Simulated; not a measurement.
# Band structure of RbGdS2

```xyz
4
Lattice="2.0550 1.1865 7.6333 -2.0550 1.1865 7.6333 0.0000 -2.3729 7.6333" Properties=species:S:1:pos:R:3 pbc="T T T"
Rb    0.0000    0.0000    0.0000
Gd    0.0000    0.0000   11.4500
S     0.0000    0.0000    5.3128
S     0.0000    0.0000   17.5872
```

Atom numbers follow the list: Rb1, Gd2, S3, S4.

The structure is an experimental refinement, used without relaxation.

Semilocal functionals without a Hubbard term describe localised f shells poorly; where the shell is localised, the real material differs.

The magnetic state is the one reached from the start moments; no search over orders was made, so it needn't be the ground state.

Spin–orbit coupling is left out, though it moves levels of the heavy atoms by tenths of an eV or more.

The calculation used DFT, PBE, all-electron LAPW, scalar-relativistic.

Settings: a Γ-centred 12×12×12 k mesh, Fermi–Dirac smearing of 0.03 eV, basis error target 1 meV/atom, spin-polarised from start moments Gd2 7 μB, ending with a cell moment of 7.00 μB.

Points in fractions of the reciprocal vectors of this cell: Γ (0, 0, 0), T (0.5, 0.5, 0.5), H2 (0.817, 0.183, 0.5), H0 (0.5, -0.183, 0.183), L (0.5, 0, 0), S0 (0.341, -0.341, 0), S2 (0.659, 0, 0.341), F (0.5, 0, 0.5). The path joins them by straight lines in the order Γ–T–H2–H0–L–Γ–S0–S2–F; legs that retrace an earlier one aren't tabulated. Energies are in eV from the top of the valence band.

**Question.** List the spin-down levels at H0 between -20 and 6.5 eV.

**Answer.** -19.22, -19.19, -19.13, -10.88, -10.80, -9.98 (×2), -9.92, -2.23, -2.06, -1.81, -1.26, -1.25, -1.04, 1.79 (×2), 1.80, 1.81, 1.86, 1.86, 1.88, 4.03, 4.71, 5.07, 6.17.

**Question.** List the spin-down levels at T between -20 and 6.5 eV.

**Answer.** -19.23, -19.00 (×2), -11.58, -10.55, -9.85 (×2), -9.64, -2.36, -1.58 (×2), -1.29, -0.45 (×2), 1.73, 1.83 (×2), 1.92, 2.03, 2.14 (×2), 3.98 (×2), 4.07, 4.41, 5.46, 6.15, 6.45 (×2).

**Question.** List the spin-up levels at S0 between -20 and 6.5 eV.

**Answer.** -10.89, -10.88, -10.00, -9.99, -9.92, -3.44, -3.42 (×2), -3.40, -3.37 (×3), -2.28, -2.16, -1.95, -1.30, -1.27, -1.06, 3.46, 4.22, 4.29, 5.93, 5.98, 6.34.

**Question.** What is the band gap?

**Answer.** 1.73 eV.

The run behind this (4 atoms in its input) took 7.6 min of wall time on one thread of Intel Xeon Platinum 8488C (Sapphire Rapids). The command was `dft run input.yaml --threads 1 --pin off --max-ram 6144MiB --backend cpu --events-out ev --progress --plain --runs-dir out`. The host was shared, and the program was a development build.
